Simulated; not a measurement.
## K3VS4: calculated against measured nuclear parameters

Cell of run 1: a Materials Project structure (computed, not necessarily an observed phase), atoms as given.

Space group Pnma (No. 62); a = 9.1511, b = 10.5830, c = 9.2085 Å.

| site | Wyckoff | site symmetry | x | y | z |
| --- | --- | --- | --- | --- | --- |
| K1 | 8d | 1 | 0.0533 | 0.9553 | 0.2079 |
| K2 | 4c | .m. | 0.1378 | 0.2500 | 0.4170 |
| V | 4c | .m. | 0.7835 | 0.7500 | 0.0145 |
| S17 | 8d | 1 | 0.3311 | 0.0824 | 0.0510 |
| S18 | 4c | .m. | 0.1971 | 0.2500 | 0.7527 |
| S22 | 4c | .m. | 0.0003 | 0.2500 | 0.0795 |

One atom of each set is listed.

All runs are DFT with the program (plane waves and PAW, scalar-relativistic unless spin–orbit coupling is named, Γ-centred meshes, Fermi–Dirac smearing) in this cell.

Run 1: PBE, atoms as given; 420 eV, 3×3×3 k-points, smearing 0.02 eV.
Run 2: PBE, atoms relaxed; 420 eV, 3×3×3 k-points, smearing 0.02 eV.
Run 3: r2SCAN, at the relaxed atoms; 500 eV, 3×3×3 k-points, smearing 0.02 eV.
Run 4: LDA, at the relaxed atoms; 420 eV, 3×3×3 k-points, smearing 0.02 eV.

Relaxed positions (PBE, cell held):

K1 (0.0531, 0.9550, 0.2077)
K2 (0.1381, 0.2500, 0.4167)
V (0.7833, 0.7500, 0.0144)
S17 (0.3317, 0.0819, 0.0510)
S18 (0.1975, 0.2500, 0.7520)
S22 (0.9997, 0.2500, 0.0798)

⁵¹V: I = 7/2, Q = -52.00 mb (Pyykkö 2018). C_Q = eQV_zz/h.

Q: Give |C_Q| of ⁵¹V, η at V for each run, and set them against experiment.

A: 

```
    quantity  unit  measured  run 1  run 2  run 3  run 4
|C_Q| of ⁵¹V   MHz     0.653  0.807  0.825  0.799  0.817
      η at V     –     0.546   0.69   0.72   0.70   0.75
```

The runs' values of the |C_Q| of ⁵¹V lie within 4 % of one another and miss by +22 % to +26 %, so the changes tried here don't explain the miss. For the η at V, the closest is run 1 (+0.15), the farthest run 4 (+0.20).

**Where the measured values come from.**

“Optical and Electrical Properties of A3[VS4] (A = Na, K) Synthesized via a Straightforward and Scalable Solid-State Method”, 2024, pmc:11190978 reports, for a powder: |C_Q| of ⁵¹V 653 kHz at 300 K; η at V 0.546 at 300 K. On the |C_Q| of ⁵¹V: from a lineshape fit with four overlapping sites; possible small disorder or distortions in the lattice. On the η at V: from a lineshape fit with four overlapping sites; possible small disorder or distortions in the lattice.

The cell is a computed one and can differ from the measured cell by some per cent in volume. The runs hold the atoms at rest, while the measurements include thermal motion.

In run 4 the atoms aren't at the calculated equilibrium (largest force 0.38 eV/Å).

Run times: 4 timed runs behind this (inputs of 32 atoms) took 33 to 77 s of wall time each, on 4 threads of Arm Neoverse V2. Launch command: `dft run input.yaml --threads 4 --pin off --max-ram 10240MiB --backend cpu --events-out ev --progress --plain --runs-dir out`. The hosts were shared with other jobs. The program was a development build.
